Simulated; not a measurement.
Relaxed bulk K2S:

```cif
data_structure
_symmetry_space_group_name_H-M 'Fm-3m'
_symmetry_Int_Tables_number 225
_cell_length_a 7.3358
_cell_length_b 7.3358
_cell_length_c 7.3358
_cell_angle_alpha 90.000
_cell_angle_beta 90.000
_cell_angle_gamma 90.000
_cell_volume 394.77
loop_
_atom_site_label
_atom_site_type_symbol
_atom_site_symmetry_multiplicity
_atom_site_Wyckoff_symbol
_atom_site_fract_x
_atom_site_fract_y
_atom_site_fract_z
_atom_site_occupancy
K1 K 8 c 0.25000 0.75000 0.75000 1
S1 S 4 a 0.00000 0.00000 0.00000 1
```

Miller indices refer to the conventional cell of Fm-3m (No. 225), a = 7.336 Å, b = 7.336 Å, c = 7.336 Å, α = 90.00°, β = 90.00°, γ = 90.00°. The bulk's gap is 2.35 eV.

The (111) slab of 9 planes, 10.6 Å thick with 15 Å of vacuum as cut; outer planes K (top) and K (bottom).

Theory: DFT PBEsol, scalar-relativistic, plane waves, PAW. Cutoff 420 eV; k points 6×6×1 on the computed 9-atom cell (Γ-centred); Gaussian smearing, width 0.05 eV; no spin polarisation. The cell repeats along c with a dipole correction in the vacuum.

With the atoms at the bulk's places:

```json
{
  "Surface energy (mean of both faces)": "0.19 J/m²",
  "Gap of the slab on the mesh": "2.14 eV",
  "Bulk valence band top under the vacuum level": "3.18 eV",
  "Bulk conduction band bottom under the vacuum level": "0.83 eV"
}
```

Problem. What changes when all atoms relax within this surface cell and its symmetry?

Solution. The energy falls by 0.001 J/m² a face, and the largest move is 0.02 Å.

- Surface energy (mean of both faces): 0.19 J/m²
- Gap of the slab on the mesh: 2.18 eV
- Bulk valence band top under the vacuum level: 3.32 eV
- Bulk conduction band bottom under the vacuum level: 0.97 eV

```csv
plane (bottom to top),atoms,"spacing to next, bulk (Å)",relaxed (Å),change (%)
1,K,1.059,1.025,-3.2
2,S,1.059,1.089,+2.9
3,K,2.118,2.106,-0.6
4,K,1.059,1.063,+0.4
5,S,1.059,1.063,+0.4
6,K,2.118,2.106,-0.6
7,K,1.059,1.089,+2.9
8,S,1.059,1.025,-3.2
9,K,,,
```

Wall-clock times, where recorded: PBEsol cell relaxation (3 atoms), 5.4 s; PBEsol single point (2 runs, 3 to 9 atoms), 1.3 to 16 s each; PBEsol relaxation (9 atoms), 36 s. They ran on one thread of AMD EPYC 9R45 (Zen 5) or Arm Neoverse V2 (where recorded). Each time covers all that its run computed. Some hosts were shared, so the times are rough. The program was a development build.
